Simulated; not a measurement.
# SnPt (P6_3/mmc): reference runs

Reference runs on SnPt: the cell as given and a disturbed copy.

Program: an electronic-structure code. These are calculated values, not measurements. Logs are shortened: lines on timing, memory, paths and dates and some standing lists are left out, and cuts for length are marked.

### Step 1. Starting point

It takes space group P6_3/mmc (No. 194, hexagonal). The conventional cell has a = 4.101 Å, b = 4.101 Å, c = 5.441 Å, α = 90.00°, β = 90.00°, γ = 120.00°. Pt (site symmetry -3m) has 2 Pt at 2.72 Å and 6 Sn at 2.73 Å as nearest neighbours. Sn (site symmetry -6m2) is surrounded by 6 Pt at 2.73 Å.

### Step 2. Single point, PBE

File input.yaml:

```yaml
crystal:
  lattice:
    - [4.1014, 0.0, 0.0]
    - [-2.0507, 3.5519165911, 0.0]
    - [0.0, 0.0, 5.4405]
  atoms:
    - { symbol: Pt, position: [0.0, 0.0, 0.5] }
    - { symbol: Pt, position: [0.0, 0.0, 0.0] }
    - { symbol: Sn, position: [0.6666666667, 0.3333333333, 0.75] }
    - { symbol: Sn, position: [0.3333333333, 0.6666666667, 0.25] }
kpoints:
  mp_grid: { grid: [8, 8, 5] }
scf:
  occupations: { method: fermi_dirac, width: 0.05 }
hamiltonian:
  xc: pbe
  pseudopotentials: { kind: all_electron, lapw: { basis_error: 0.001 } }
output:
  forces: true
  stress: true
  eigenvalues: true
  populations: true
```

Potentials or basis: all-electron LAPW, scalar-relativistic.

The run is started by

```
dft run input.yaml --threads 2 --pin off --max-ram 6144MiB --backend cpu --events-out ev --progress --plain --runs-dir out
```

The log of the run:

```text
Warning: RAYON_NUM_THREADS=2 ignored (pool sized by the plan → 2); use --threads N
Pt: projections on atomic orbitals take those of the free atom 1s2 2s2 2p6 3s2 3p6 3d10 4s2 4p6 4d10 4f14 5s2 5p6 5d9 6s1, of charge +0.00 (hamiltonian.pseudopotentials.projection_atoms)
Sn: projections on atomic orbitals take those of the free atom 1s2 2s2 2p6 3s2 3p6 3d10 4s2 4p6 4d10 5s2 5p2, of charge +0.00 (hamiltonian.pseudopotentials.projection_atoms)
LAPW: plane waves up to 8.616 Å⁻¹, error target 1.0e-3 eV per atom; small_component_spin mean_spin; Sn in spheres of 1.360 Å, 22 of its electrons in bands, Dirac shells []; Pt in spheres of 1.360 Å, 42 of its electrons in bands, Dirac shells [] (how accurate: hamiltonian.pseudopotentials.lapw.basis_error, Limitations)
Engine: dft, aarch64-unknown-linux-gnu
Pseudopotentials: kind: all_electron
Pseudopotential: Pt, LAPW, valence charge 42, lapw/all_electron/scalar/gaussian/Pt, Koelling and Harmon's equation, gaussian nucleus
Pseudopotential: Sn, LAPW, valence charge 22, lapw/all_electron/scalar/gaussian/Sn, Koelling and Harmon's equation, gaussian nucleus
Functional definition: PBE
  parameter kappa = 0.804
  parameter beta = 0.06672455060314922
  exchange = pbe_x(kappa = kappa, mu = beta*pi^2/3)
  correlation = pbe_c(beta = beta)
Crystal: 4 atoms, lattice volume = 79.256 Å³
Basis set: ecut = 282.8051566417432 eV, 879 PW (Γ), exchange–correlation at level 2
Bands: 77, of which v1, the nominal top of the filled ones, is band 64 counted from 1 (63 counted from 0)
Symmetry: 24 space group operations
Space group: P63/mmc (ITA 194), of the structure as read, at distance tolerance 4.3e-5 Å
k-points: 30 of 320
Non-local potential: Pt, projectors of the file, none
Non-local potential: Sn, projectors of the file, none
Initial density: superposition of atomic densities (chi_scale 0.1, normalization cell, long waves kept (reshape's long-wave potential 0.00 eV rms))
Initial wavefunctions: plane waves of lowest kinetic energy (no species holds an atomic orbital)
Functional: x = pbe(κ = 0.804, μ = 0.2195149727645171), c = pbe(β = 0.06672455060314922)
iter 1 solved again at ethr=2.11e-4 eV; its pass at ethr=1.00e-1 eV (dr2=2.70e-1 eV) is discarded
SCF iter   1: F=—  HF=-1338096.258456 eV  |F-HF|=—  |Δ(HF+E_count)|=         —  Δρ=2.42e-2  dr2=2.72e-1  ethr=2.11e-4  ⟨swp⟩=2.8  Hψ=14823  notcnv=0
preconditioner: auto → LDOS  [metal: Δε(μ)=0.105 eV  Ē_g=18.540 eV  σ=0.050 eV  W_gap=0.44  n_scr=34 (ndim 8)  ℏωp=28.9 eV  f_vac=0.066  D(μ)=0.75/eV (n_scr^D=2)  β→1.0]
SCF iter   2: F=—  HF=-1338096.625065 eV  |F-HF|=—  |Δ(HF+E_count)|=   3.67e-1  Δρ=1.92e-2  dr2=5.69e-1  ethr=2.11e-4  ⟨swp⟩=3.0  Hψ=7403  notcnv=0
iter 3 solved again at ethr=5.27e-6 eV; its pass at ethr=2.11e-4 eV (dr2=6.74e-3 eV) is discarded
SCF iter   3: F=—  HF=-1338095.708357 eV  |F-HF|=—  |Δ(HF+E_count)|=   9.17e-1  Δρ=3.49e-3  dr2=6.74e-3  ethr=5.27e-6  ⟨swp⟩=2.0  Hψ=11711  notcnv=0
SCF iter   4: F=—  HF=-1338095.702243 eV  |F-HF|=—  |Δ(HF+E_count)|=         —  Δρ=8.13e-4  dr2=3.57e-4  ethr=5.26e-6  ⟨swp⟩=2.0  Hψ=6579  notcnv=0
the basis was enlarged: its passes take 683.8 KiB over the memory plan, 2 of 2 planned eigensolver slots
SCF iter   5: F=—  HF=-1338095.700117 eV  |F-HF|=—  |Δ(HF+E_count)|=   2.13e-3  Δρ=2.70e-4  dr2=4.24e-5  ethr=2.79e-7  ⟨swp⟩=2.4  Hψ=6597  notcnv=0
SCF iter   6: F=—  HF=-1338095.700168 eV  |F-HF|=—  |Δ(HF+E_count)|=   5.10e-5  Δρ=4.49e-5  dr2=1.31e-6  ethr=3.31e-8  ⟨swp⟩=3.0  Hψ=6851  notcnv=0
SCF iter   7: F=—  HF=-1338095.700169 eV  |F-HF|=—  |Δ(HF+E_count)|=   6.19e-7  Δρ=1.09e-5  dr2=1.05e-7  ethr=1.02e-9  ⟨swp⟩=3.0  Hψ=6833  notcnv=0
SCF iter   8: F=-1338095.700169 eV  HF=-1338095.700169 eV  |F-HF|=1.09e-8  |Δ(HF+E_count)|=   1.09e-7  Δρ=3.52e-6  dr2=5.83e-9  ethr=8.24e-11  ⟨swp⟩=3.0  Hψ=6711  notcnv=0
SCF 1 converged in 8 iterations: F = -1338095.700169 eV  dr2 = 5.83e-9
SCF converged after 8 iterations
Free energy (F): -1338095.700169 eV
Harris-Foulkes:  -1338095.700169 eV  (|F-HF|=1.09e-8)
Internal energy: -1338095.692632 eV  (E = F + TS)
E sigma→0 (E₀):  -1338095.696401 eV
Entropy (-TS):   -0.007537 eV (-1.884 meV/atom)
Fermi energy:    20.652009 eV
--- Per-component energies (eV) ---
  E_band       = -8435.712538
  E_kinetic    = 1491356.262948
  E_xc         = -28388.378982
  E_electrostatic = -2801063.576598  (all electrons and nuclei)
  E_smearing   = -0.007537  (= −TS)
  E_closure    = 0.000000  (closes the sum)
  E_atoms      = -1338073.656354  (free atoms, spherical and without spin; not in F)
  Σ components = -1338095.700169   (vs F -1338095.700169, Δ=0.00e0)
  Basis errors (estimates in eV, not in F): energy 3.1e-4 per atom: plane waves 2.7e-4 (1.5e-4 summed), levels above the bands 4.8e-104, relativity 5.8e-8, radial functions 4.5e-5, core shells 1.9e-7; eigenvalues (radial functions only) 1.7e-6; not estimated: angular momenta, meshes, grids; target (lapw.basis_error) 1.0e-3; muffin-tin radii Sn 1.360 Å, Pt 1.360 Å
--- Forces (eV/Å), atoms counted from 1 ---
  atom   1  Pt    -0.00000000    -0.00000000    -0.00000000
  atom   2  Pt    -0.00000000    -0.00000000     0.00000000
  atom   3  Sn    -0.00000000     0.00000000    -0.00000000
  atom   4  Sn     0.00000000    -0.00000000     0.00000000
  max |Σ_I F_I| component: 1.58e-30 eV/Å
--- Stress (GPa, compression-positive) ---
        7.670526      -0.000000       0.000000
        0.000000       7.670526       0.000000
        0.000000       0.000000       7.646772
  P = ⅓ Tr σ = 7.6626 GPa (76.626 kbar)
--- Band table (eV; the first three rows and the last of 30) ---
  k-point 0: bands = ["-282.8578", "-282.8578", "-282.8578", "-282.8578", "-282.8511", "-282.8511", "-282.8119", "-282.8119", "-282.8119", "-282.8119", "-108.8868", "-108.8868", "-78.0775", "-78.0626", "-64.6923", "-64.6915", "-64.6697", "-64.6697", "-64.6695", "-64.6695", "-46.6128", "-46.6110", "-46.5818", "-46.5818", "-46.5806", "-46.5806", "-46.5805", "-46.5805", "-46.5574", "-46.5566", "-46.5566", "-46.5561", "-46.5561", "-46.5559", "-32.5633", "-32.2985", "-32.2985", "-32.2682", "-32.2682", "-32.2506", "-1.0006", "-1.0006", "-0.9507", "-0.9507", "-0.9417", "-0.9316", "-0.9316", "-0.9243", "-0.9023", "-0.9023", "9.1682", "14.1665", "14.3871", "14.8716", "15.2051", "15.2051", "16.3898", "16.3898", "17.3340", "17.3340", "18.6469", "18.6469", "21.8593", "22.4103", "22.4103", "24.4412", "25.4536", "25.9642", "25.9642", "26.5482", "27.3219", "27.3219", "29.5134", "29.5648", "29.5648", "31.1275", "31.9170"]
  k-point 1: bands = ["-282.8578", "-282.8578", "-282.8578", "-282.8578", "-282.8511", "-282.8511", "-282.8119", "-282.8119", "-282.8119", "-282.8119", "-108.8868", "-108.8868", "-78.0761", "-78.0640", "-64.6922", "-64.6916", "-64.6697", "-64.6697", "-64.6695", "-64.6695", "-46.6127", "-46.6111", "-46.5817", "-46.5817", "-46.5807", "-46.5807", "-46.5805", "-46.5805", "-46.5573", "-46.5565", "-46.5565", "-46.5562", "-46.5562", "-46.5561", "-32.5339", "-32.2956", "-32.2956", "-32.2810", "-32.2711", "-32.2711", "-0.9936", "-0.9936", "-0.9521", "-0.9521", "-0.9397", "-0.9312", "-0.9312", "-0.9256", "-0.9086", "-0.9086", "9.4043", "12.6086", "15.1632", "15.3790", "15.3790", "15.9070", "16.5240", "16.5240", "17.1118", "17.1118", "18.2299", "18.2299", "21.2601", "22.9916", "22.9916", "24.2904", "25.0149", "25.8063", "25.8063", "27.0740", "27.4177", "27.4177", "28.8128", "29.0593", "29.0593", "30.0149", "32.3107"]
  k-point 2: bands = ["-282.8578", "-282.8578", "-282.8578", "-282.8578", "-282.8511", "-282.8511", "-282.8119", "-282.8119", "-282.8119", "-282.8119", "-108.8868", "-108.8868", "-78.0724", "-78.0677", "-64.6920", "-64.6917", "-64.6696", "-64.6696", "-64.6695", "-64.6695", "-46.6122", "-46.6116", "-46.5814", "-46.5814", "-46.5810", "-46.5810", "-46.5805", "-46.5805", "-46.5569", "-46.5565", "-46.5564", "-46.5564", "-46.5563", "-46.5563", "-32.4565", "-32.3599", "-32.2881", "-32.2881", "-32.2787", "-32.2787", "-0.9762", "-0.9762", "-0.9594", "-0.9594", "-0.9347", "-0.9293", "-0.9290", "-0.9290", "-0.9214", "-0.9214", "10.0923", "11.1823", "15.8655", "15.8655", "15.9300", "16.5333", "16.5333", "16.5944", "16.9096", "16.9096", "17.5062", "17.5062", "21.0935", "22.4831", "24.1600", "24.1600", "25.2224", "25.2224", "26.1818", "27.4700", "27.6930", "27.6930", "27.9581", "28.0869", "28.2273", "28.2273", "34.3352"]
  k-point 29: bands = ["-282.8578", "-282.8578", "-282.8578", "-282.8578", "-282.8511", "-282.8511", "-282.8119", "-282.8119", "-282.8119", "-282.8119", "-108.8868", "-108.8868", "-78.0723", "-78.0677", "-64.6919", "-64.6919", "-64.6696", "-64.6696", "-64.6696", "-64.6696", "-46.6122", "-46.6116", "-46.5814", "-46.5814", "-46.5810", "-46.5810", "-46.5805", "-46.5805", "-46.5569", "-46.5565", "-46.5564", "-46.5564", "-46.5563", "-46.5563", "-32.4561", "-32.3597", "-32.2901", "-32.2895", "-32.2806", "-32.2800", "-0.9792", "-0.9699", "-0.9699", "-0.9422", "-0.9358", "-0.9295", "-0.9216", "-0.9200", "-0.8987", "-0.8981", "12.4314", "12.4749", "14.6683", "15.2675", "15.5079", "16.1252", "16.5275", "16.7365", "16.9923", "17.3583", "17.4190", "17.6084", "18.6861", "19.0838", "19.6235", "20.3632", "25.8713", "26.2344", "27.5898", "27.8667", "28.8864", "29.8892", "30.2033", "30.5596", "31.4060", "31.8916", "32.7737"]
--- Löwdin populations: 4 sites ---
  site symbol       q [e]
     0     Pt     77.7835
     1     Pt     77.7835
     2     Sn     50.0870
     3     Sn     50.0870
  spilling = 0.001012 (of n_electrons = 256.000000)
```

Wall time 31 s (2 threads of Arm Neoverse V1, shared host); peak memory 0.67 GiB.

What came out:

- Free energy: -1338095.7002 eV
- Pressure: 7.7 GPa
- Band gap on the k mesh: none (metal or under the smearing width)

Spin-orbit coupling is left out, which matters for the levels of Pt.

### Step 3. Single point, PBE (atoms moved at random, drawn with an rms of 0.05 Å)

File input.yaml:

```yaml
crystal:
  lattice:
    - [4.1014, 0.0, 0.0]
    - [-2.0507, 3.5519165911, 0.0]
    - [0.0, 0.0, 5.4405]
  atoms:
    - { symbol: Pt, position: [-0.003976, 0.005026, 0.508913] }
    - { symbol: Pt, position: [0.000177, 0.000344, -0.001176] }
    - { symbol: Sn, position: [0.646489, 0.322681, 0.761662] }
    - { symbol: Sn, position: [0.331971, 0.675044, 0.252907] }
kpoints:
  mp_grid: { grid: [8, 8, 5] }
scf:
  occupations: { method: fermi_dirac, width: 0.05 }
hamiltonian:
  xc: pbe
  pseudopotentials: { kind: all_electron, lapw: { basis_error: 0.001 } }
output:
  forces: true
  stress: true
  eigenvalues: true
  populations: true
```

Potentials or basis: all-electron LAPW, scalar-relativistic.

The run is started by

```
dft run input.yaml --threads 2 --pin off --max-ram 6144MiB --backend cpu --events-out ev --progress --plain --runs-dir out
```

Run time: 5.5 min. Hardware: 2 threads of Arm Neoverse V1, shared host; peak memory 1.8 GiB.

The run converged. Its results:

- Free energy: -1338095.6427 eV
- Pressure: 8.1 GPa
- Largest force: 0.997 eV/Å
- Band gap on the k mesh: none (metal or under the smearing width)

Forces in eV/Å, atoms in the order of the input:
```
Pt  -0.186 -0.138 -0.731
Pt  -0.390 -0.128  0.909
Sn   0.534  0.491 -0.363
Sn   0.041 -0.226  0.184
```

Stress tensor (GPa, compression positive):
```
 9.48  0.97 -0.13
 0.97  6.59 -0.19
-0.13 -0.19  8.23
```

Levels at points of the mesh, in eV from the Fermi level:
```
             k point  band 62  band 63  band 64  band 65  band 66  band 67
  (0.00, 0.00, 0.00)    -1.98     1.19     1.63     1.92     3.77     4.82
 (0.00, -0.50, 0.00)    -2.07    -2.00    -1.72    -1.51     1.06     2.60
 (-0.50, 0.00, 0.00)    -2.00    -1.95    -1.91    -1.52     1.05     2.70
(-0.50, -0.50, 0.00)    -2.04    -1.98    -1.80    -1.50     1.05     2.65
```

Spin-orbit coupling is left out, which matters for the levels of Pt.
